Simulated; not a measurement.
# CaCN2: a two-dimensional strain map

This session takes CaCN2 and sets out to map the energy over biaxial and axial strain.

Program: an electronic-structure code. Level of theory: DFT PBEsol, scalar-relativistic, plane waves, PAW. These are calculated values, not measurements.

## Step 1: The structure to begin with

It takes space group R-3m (No. 166, trigonal). The conventional cell has a = 3.701 Å, b = 3.701 Å, c = 14.714 Å, α = 90.00°, β = 90.00°, γ = 120.00°. Ca (site symmetry -3m) has 6 N at 2.45 Å as nearest neighbours. Around C (site symmetry -3m) lie 2 N at 1.25 Å. N (site symmetry 3m) has 1 C at 1.25 Å as nearest neighbours.

Structure file:

```cif
data_structure
_symmetry_space_group_name_H-M 'P 1'
_symmetry_Int_Tables_number 1
_cell_length_a 5.3500
_cell_length_b 5.3500
_cell_length_c 5.3500
_cell_angle_alpha 40.470
_cell_angle_beta 40.470
_cell_angle_gamma 40.470
_cell_volume 58.18
loop_
_atom_site_label
_atom_site_type_symbol
_atom_site_fract_x
_atom_site_fract_y
_atom_site_fract_z
_atom_site_occupancy
Ca1 Ca 0.00000 0.00000 0.00000 1
C1 C 0.50000 0.50000 0.50000 1
N1 N 0.41500 0.41500 0.41500 1
N2 N 0.58500 0.58500 0.58500 1
```

The cell is taken as given, not relaxed at this level.

## Step 2: Zero of energy

The reference gives a free energy of -2801.0444 eV, pressure -3.56 GPa, largest force 1.344 eV/Å and gap on the mesh 3.48 eV. It was computed beforehand with the settings of the runs below.

## Step 3: The scan: a two-dimensional strain map

The cell is strained by p along both x and y and by q along z, with fractional coordinates fixed.

## Step 4: At p = -0.050, q = -0.050

input.yaml reads:

```yaml
crystal:
  lattice:
    - [1.7578920332, 1.0149194386, 4.6595667907]
    - [-1.7578920332, 1.0149194386, 4.6595667907]
    - [0.0, -2.0298388771, 4.6595667907]
  atoms:
    - { symbol: Ca, position: [0.0, 0.0, 0.0] }
    - { symbol: C, position: [0.5, 0.5, 0.5] }
    - { symbol: "N", position: [0.415, 0.415, 0.415] }
    - { symbol: "N", position: [0.585, 0.585, 0.585] }
basis:
  ecutwfc: 420
kpoints:
  mp_grid: { grid: [9, 9, 9] }
hamiltonian:
  xc: pbesol
scf:
  occupations: { method: gaussian, width: 0.05 }
output:
  forces: true
  stress: true
  eigenvalues: true
```

Command:

```bash
> dft run input.yaml --threads 1 --pin off --max-ram 1228MiB --backend cpu --events-out ev --progress --plain --runs-dir out
```

What it wrote, cut to the lines that bear on the results:

```text
Warning: RAYON_NUM_THREADS=1 ignored (pool sized by the plan → 1); use --threads N
[...]
Pseudopotentials: kind: paw
Pseudopotential: Ca, paw, valence charge 10, recommended cutoff 420 eV (normal), Ca.paw
Pseudopotential: C, paw, valence charge 4, recommended cutoff 420 eV (normal), C.paw
Pseudopotential: N, paw, valence charge 5, recommended cutoff 420 eV (normal), N.paw
Functional definition: PBEsol
[...]
Crystal: 4 atoms, lattice volume = 49.879 Å³
Basis set: ecut = 420 eV, 969 PW (Γ), FFT grids on a1−a3, a2−a3, a3, exchange–correlation on 48×48×72 points (8 copies of the dense FFT grid, shifted against one another)
Bands: 16, of which v1, the nominal top of the filled ones, is band 12 counted from 1 (11 counted from 0)
Symmetry: 12 space group operations
Space group: R-3m (ITA 166), of the structure as read, at distance tolerance 3.7e-5 Å
k-points: 85 of 729
[...]
SCF iter   1: F=—  HF=-2800.672658 eV  |F-HF|=—  |Δ(HF+E_count)|=         —  Δρ=7.86e-3  dr2=2.82e-2  ethr=1.77e-3  ⟨swp⟩=7.7  Hψ=8927  notcnv=0
[...]
SCF iter   6: F=-2800.665703 eV  HF=-2800.665703 eV  |F-HF|=2.78e-7  |Δ(HF+E_count)|=   5.55e-6  Δρ=2.02e-5  dr2=8.87e-8  ethr=4.17e-10  ⟨swp⟩=3.5  Hψ=5837  notcnv=0
[...]
SCF converged after 6 iterations
Free energy (F): -2800.665703 eV
[...]
E sigma→0 (E₀):  -2800.665703 eV
Fermi energy:    7.986795 eV
[...]
--- Forces (eV/Å), atoms counted from 1 ---
  atom   1  Ca     0.00000000    -0.00000000     0.00000000
  atom   2  C     -0.00000000     0.00000000     0.00000000
  atom   3  N      0.00000000    -0.00000000    -3.27812118
  atom   4  N     -0.00000000     0.00000000     3.27812118
[...]
--- Stress (GPa, compression-positive) ---
       10.419493       0.000000       0.000000
        0.000000      10.419493       0.000000
        0.000000       0.000000      42.512285
  P = ⅓ Tr σ = 21.1171 GPa (211.171 kbar)
--- Band table (eV; the first three rows and the last of 85) ---
  k-point 0: bands = ["-31.6287", "-13.1977", "-12.6343", "-12.6343", "-12.1055", "-9.5034", "-0.4820", "1.9727", "1.9727", "2.8650", "4.8058", "4.8058", "9.8072", "12.6965", "12.6965", "13.4301"]
[...]
```

Run time: 2.7 s. Hardware: 1 thread of an x86-64 CPU, shared host; peak memory 0.43 GiB.

## Step 5: Point p = -0.050, q = 0.000

input.yaml, as its differences from that of step 4:

```diff
@@ -2,5 +2,5 @@
   lattice:
-    - [1.7578920332, 1.0149194386, 4.6595667907]
-    - [-1.7578920332, 1.0149194386, 4.6595667907]
-    - [0.0, -2.0298388771, 4.6595667907]
+    - [1.7578920332, 1.0149194386, 4.9048071481]
+    - [-1.7578920332, 1.0149194386, 4.9048071481]
+    - [0.0, -2.0298388771, 4.9048071481]
   atoms:
```

Command:

```bash
> dft run input.yaml --threads 1 --pin off --max-ram 1228MiB --backend cpu --events-out ev --progress --plain --runs-dir out
```

What it wrote, cut to the lines that bear on the results:

```text
[...]
SCF converged after 7 iterations
Free energy (F): -2800.932713 eV
[...]
E sigma→0 (E₀):  -2800.932713 eV
Fermi energy:    7.475492 eV
[...]
--- Forces (eV/Å), atoms counted from 1 ---
  atom   1  Ca     0.00000000    -0.00000000    -0.00000000
  atom   2  C     -0.00000000     0.00000000     0.00000000
  atom   3  N      0.00000000     0.00000000     2.02511445
  atom   4  N      0.00000000    -0.00000000    -2.02511445
[...]
--- Stress (GPa, compression-positive) ---
        7.914695       0.000000       0.000000
       -0.000000       7.914695      -0.000000
        0.000000      -0.000000      -7.016966
  P = ⅓ Tr σ = 2.9375 GPa (29.375 kbar)
--- Band table (eV; the first three rows and the last of 85) ---
  k-point 0: bands = ["-32.3499", "-13.8018", "-13.3544", "-13.3544", "-11.9986", "-9.5503", "-1.1634", "2.0178", "2.0178", "2.1558", "4.4411", "4.4411", "9.4395", "12.0054", "12.1082", "12.1082"]
[...]
```

Wall time 3.2 s (1 thread of an x86-64 CPU, shared host); peak memory 0.45 GiB.

## Step 6: Point p = -0.050, q = 0.050

input.yaml, as its differences from that of step 5:

```diff
@@ -2,5 +2,5 @@
   lattice:
-    - [1.7578920332, 1.0149194386, 4.9048071481]
-    - [-1.7578920332, 1.0149194386, 4.9048071481]
-    - [0.0, -2.0298388771, 4.9048071481]
+    - [1.7578920332, 1.0149194386, 5.1500475055]
+    - [-1.7578920332, 1.0149194386, 5.1500475055]
+    - [0.0, -2.0298388771, 5.1500475055]
   atoms:
```

Command:

```bash
> dft run input.yaml --threads 1 --pin off --max-ram 1228MiB --backend cpu --events-out ev --progress --plain --runs-dir out
```

What it wrote, cut to the lines that bear on the results:

```text
Warning: RAYON_NUM_THREADS=1 ignored (pool sized by the plan → 1); use --threads N
[...]
Pseudopotentials: kind: paw
Pseudopotential: Ca, paw, valence charge 10, recommended cutoff 420 eV (normal), Ca.paw
Pseudopotential: C, paw, valence charge 4, recommended cutoff 420 eV (normal), C.paw
Pseudopotential: N, paw, valence charge 5, recommended cutoff 420 eV (normal), N.paw
Functional definition: PBEsol
[...]
Crystal: 4 atoms, lattice volume = 55.130 Å³
Basis set: ecut = 420 eV, 1067 PW (Γ), FFT grids on a1−a3, a2−a3, a3, exchange–correlation on 48×48×80 points (8 copies of the dense FFT grid, shifted against one another)
Bands: 16, of which v1, the nominal top of the filled ones, is band 12 counted from 1 (11 counted from 0)
Symmetry: 12 space group operations
Space group: R-3m (ITA 166), of the structure as read, at distance tolerance 3.8e-5 Å
k-points: 85 of 729
[...]
SCF iter   7: F=-2800.517784 eV  HF=-2800.517784 eV  |F-HF|=1.70e-8  |Δ(HF+E_count)|=   5.50e-7  Δρ=5.55e-6  dr2=1.15e-8  ethr=4.17e-10  ⟨swp⟩=6.0  Hψ=6432  notcnv=0
[...]
SCF converged after 7 iterations
Free energy (F): -2800.517784 eV
[...]
E sigma→0 (E₀):  -2800.517784 eV
Fermi energy:    6.798487 eV
[...]
--- Forces (eV/Å), atoms counted from 1 ---
  atom   1  Ca     0.00000000     0.00000000    -0.00000000
  atom   2  C     -0.00000000     0.00000000    -0.00000000
  atom   3  N      0.00000000     0.00000000     5.42340904
  atom   4  N     -0.00000000    -0.00000000    -5.42340904
[...]
--- Stress (GPa, compression-positive) ---
        6.039607       0.000000       0.000000
        0.000000       6.039607      -0.000000
        0.000000      -0.000000     -41.474348
  P = ⅓ Tr σ = -9.7984 GPa (-97.984 kbar)
--- Band table (eV; the first three rows and the last of 85) ---
  k-point 0: bands = ["-33.0488", "-14.4010", "-14.0535", "-14.0535", "-11.8498", "-9.5563", "-1.7913", "1.5430", "2.0578", "2.0578", "4.1246", "4.1246", "9.0485", "10.6835", "11.3560", "11.3560"]
[...]
```

Run time: 2.8 s. Hardware: 1 thread of an x86-64 CPU, shared host; peak memory 0.45 GiB.

## Step 7: p = 0.000, q = -0.050

input.yaml, as its differences from that of step 6:

```diff
@@ -2,5 +2,5 @@
   lattice:
-    - [1.7578920332, 1.0149194386, 5.1500475055]
-    - [-1.7578920332, 1.0149194386, 5.1500475055]
-    - [0.0, -2.0298388771, 5.1500475055]
+    - [1.8504126665, 1.0683362511, 4.6595667907]
+    - [-1.8504126665, 1.0683362511, 4.6595667907]
+    - [0.0, -2.1366725022, 4.6595667907]
   atoms:
```

Command:

```bash
> dft run input.yaml --threads 1 --pin off --max-ram 1228MiB --backend cpu --events-out ev --progress --plain --runs-dir out
```

What it wrote, cut to the lines that bear on the results:

```text
[...]
SCF converged after 6 iterations
Free energy (F): -2800.830934 eV
[...]
E sigma→0 (E₀):  -2800.830934 eV
Fermi energy:    6.831921 eV
[...]
--- Forces (eV/Å), atoms counted from 1 ---
  atom   1  Ca    -0.00000000     0.00000000     0.00000000
  atom   2  C     -0.00000000     0.00000000    -0.00000000
  atom   3  N     -0.00000000    -0.00000000    -4.04970249
  atom   4  N      0.00000000     0.00000000     4.04970249
[...]
--- Stress (GPa, compression-positive) ---
        0.261667       0.000000       0.000000
        0.000000       0.261667       0.000000
        0.000000       0.000000      35.054518
  P = ⅓ Tr σ = 11.8593 GPa (118.593 kbar)
--- Band table (eV; the first three rows and the last of 85) ---
  k-point 0: bands = ["-33.1121", "-14.4914", "-14.1236", "-14.1236", "-12.9169", "-10.5270", "-1.1412", "0.9145", "0.9145", "1.9731", "3.9508", "3.9508", "8.4977", "11.3087", "11.3087", "12.2055"]
[...]
```

It took 3.3 s on 1 thread of an x86-64 CPU, shared host; peak memory 0.47 GiB.

## Step 8: At p = 0.000, q = 0.050

input.yaml, as its differences from that of step 7:

```diff
@@ -2,5 +2,5 @@
   lattice:
-    - [1.8504126665, 1.0683362511, 4.6595667907]
-    - [-1.8504126665, 1.0683362511, 4.6595667907]
-    - [0.0, -2.1366725022, 4.6595667907]
+    - [1.8504126665, 1.0683362511, 5.1500475055]
+    - [-1.8504126665, 1.0683362511, 5.1500475055]
+    - [0.0, -2.1366725022, 5.1500475055]
   atoms:
```

Command:

```bash
> dft run input.yaml --threads 1 --pin off --max-ram 1228MiB --backend cpu --events-out ev --progress --plain --runs-dir out
```

What it wrote, cut to the lines that bear on the results:

```text
Warning: RAYON_NUM_THREADS=1 ignored (pool sized by the plan → 1); use --threads N
[...]
Pseudopotentials: kind: paw
Pseudopotential: Ca, paw, valence charge 10, recommended cutoff 420 eV (normal), Ca.paw
Pseudopotential: C, paw, valence charge 4, recommended cutoff 420 eV (normal), C.paw
Pseudopotential: N, paw, valence charge 5, recommended cutoff 420 eV (normal), N.paw
Functional definition: PBEsol
[...]
Crystal: 4 atoms, lattice volume = 61.086 Å³
Basis set: ecut = 420 eV, 1211 PW (Γ), FFT grids on a1−a3, a2−a3, a3, exchange–correlation on 50×50×80 points (8 copies of the dense FFT grid, shifted against one another)
Bands: 16, of which v1, the nominal top of the filled ones, is band 12 counted from 1 (11 counted from 0)
Symmetry: 12 space group operations
Space group: R-3m (ITA 166), of the structure as read, at distance tolerance 3.9e-5 Å
k-points: 85 of 729
[...]
SCF iter   7: F=-2800.588320 eV  HF=-2800.588320 eV  |F-HF|=1.01e-8  |Δ(HF+E_count)|=   4.57e-7  Δρ=3.22e-6  dr2=3.56e-9  ethr=4.17e-10  ⟨swp⟩=5.5  Hψ=6192  notcnv=0
[...]
SCF converged after 7 iterations
Free energy (F): -2800.588320 eV
[...]
E sigma→0 (E₀):  -2800.588320 eV
Fermi energy:    5.981608 eV
[...]
--- Forces (eV/Å), atoms counted from 1 ---
  atom   1  Ca    -0.00000000     0.00000000    -0.00000000
  atom   2  C     -0.00000000     0.00000000     0.00000000
  atom   3  N      0.00000000     0.00000000     4.83107624
  atom   4  N     -0.00000000    -0.00000000    -4.83107624
[...]
--- Stress (GPa, compression-positive) ---
       -1.597752       0.000000       0.000000
        0.000000      -1.597752      -0.000000
        0.000000      -0.000000     -39.365233
  P = ⅓ Tr σ = -14.1869 GPa (-141.869 kbar)
--- Band table (eV; the first three rows and the last of 85) ---
  k-point 0: bands = ["-34.4154", "-15.6486", "-15.4319", "-15.4319", "-12.6023", "-10.4549", "-2.4088", "0.7383", "1.0337", "1.0337", "3.2721", "3.2721", "7.7779", "9.7740", "10.2376", "10.2376"]
[...]
```

It took 3.2 s on 1 thread of an x86-64 CPU, shared host; peak memory 0.46 GiB.

(Part 1 of 2 ends here.)
